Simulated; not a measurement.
# Permittivity against band gap in insulators

Plane-wave DFT, LDA, scalar-relativistic PAW potentials, cutoff 420 eV, no spin-orbit coupling; no spin polarisation. Relaxed crystals; ε∞, Born charges and zone-centre modes by linear response, the static permittivity ε0 as ε∞ plus the sum over polar modes (harmonic, 0 K, means of the diagonal; stability checked at Γ only), gaps on the k mesh. A strong mode gives over 5 % of ε0 − ε∞.

| crystal | k mesh | gap (eV) | ε∞ | largest Born charge (e) | lowest strong polar mode (cm⁻¹) | ε0 |
| --- | --- | --- | --- | --- | --- | --- |
| YOF (R-3m) | 6×6×6 | 4.96 | 3.50 | 3.71 | 242 | 12.1 |
| Al₂O₃ (R-3c) | 6×6×6 | 6.43 | 3.23 | 2.95 | 395 | 10.0 |
| ScF₃ (Pm-3m) | 6×6×6 | 6.36 | 2.28 | 3.98 | 187 | 8.0 |
| BN (F-43m) | 12×12×12 | 4.39 | 4.57 | 1.88 | 1068 | 6.7 |

The lattice part ε0 − ε∞ is a sum over polar modes of terms that go as (mode charge)²/(Mω² V), with M the moving mass and V the cell volume. Mω² is the mode's spring constant, so weak springs, large Born charges and dense packing raise it. It is largest in YOF (R-3m) (8.6), although ScF₃ (Pm-3m) has the lowest strong polar mode: frequency alone doesn't decide, since heavy atoms lower it without weakening the springs, and small charges or a roomy cell weaken the response.

Q: How thick may each film be at an equivalent oxide thickness of 1 nm, and which holds back direct tunnelling best?

A: A film of permittivity κ = ε0 and thickness t has the capacitance of SiO₂ (κ = 3.9) of thickness t × 3.9/κ, so t = κ/3.9 nm: YOF (R-3m) 3.1 nm, Al₂O₃ (R-3c) 2.6 nm, ScF₃ (Pm-3m) 2.1 nm, BN (F-43m) 1.7 nm. The tunnelling current falls as exp(−2t√(2m*Φ)/ħ), so at fixed capacitance the exponent goes as κ√(m*Φ). Band offsets and tunnelling masses weren't computed; with a barrier in proportion to the gap and equal masses the measure is κ√E_g: YOF (R-3m) 27, Al₂O₃ (R-3c) 25, ScF₃ (Pm-3m) 20, BN (F-43m) 14. By it YOF (R-3m) and Al₂O₃ (R-3c) lead, within 10 % of each other and too close to part. A real choice also needs offsets of over 1 eV to both bands of the channel, stability against it, and few traps; Kohn–Sham gaps are too small and ε∞ somewhat too large, and films are often amorphous or of another phase.

Cost: about 9.6 core-minutes for the runs cited, on AMD EPYC 9R45 (Zen 5), Intel Xeon Platinum 8259CL (Skylake/Cascade Lake), Arm Neoverse V2 and other processors (shared hosts).